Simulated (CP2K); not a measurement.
GaAs:

```
As Ga
1.0
     3.99777    0.00000    0.00000
     1.99888    3.46217    0.00000
     1.99888    1.15406    3.26417
As Ga
1 1
Direct
  0.75000 0.75000 0.75000
  0.00000 0.00000 0.00000
```

Base run:

* Program: CP2K 2026.2
* Functional: PBE
* Dispersion: D3(BJ)
* Potentials or basis: POTENTIAL_UZH As GTH-PBE-q5, Ga GTH-PBE-q13; TZVP-MOLOPT-PBE-GTH basis
* Density cutoff: 6123 eV
* k mesh: 8 × 8 × 8
* Occupations: fermi-dirac, width 0.05 eV
* Spin: no spin polarisation

Its results: band gap on the k mesh 0.48 eV, direct; pressure 1.5 GPa.

The run is repeated on the same cell with these changes: dispersion from D3(BJ) to D2. What comes out?

Band gap on the k mesh 0.48 eV, direct; pressure -0.3 GPa.

Caveats: the basis of atomic orbitals isn't converged, which shifts pressures, moduli and gaps; the run breaks the cell's symmetry a little.

A k mesh can miss the band edges.

Wall times with 2 atoms in the input: PBE+D2 single point, 44 s; PBE+D3(BJ) single point, 44 s. They ran on one thread of Arm Neoverse V1. Launch command: `OMP_NUM_THREADS=1 cp2k.psmp -i gaas_scf.inp -o gaas_scf.out`. This isn't a like-for-like benchmark. The hosts were shared with other jobs.
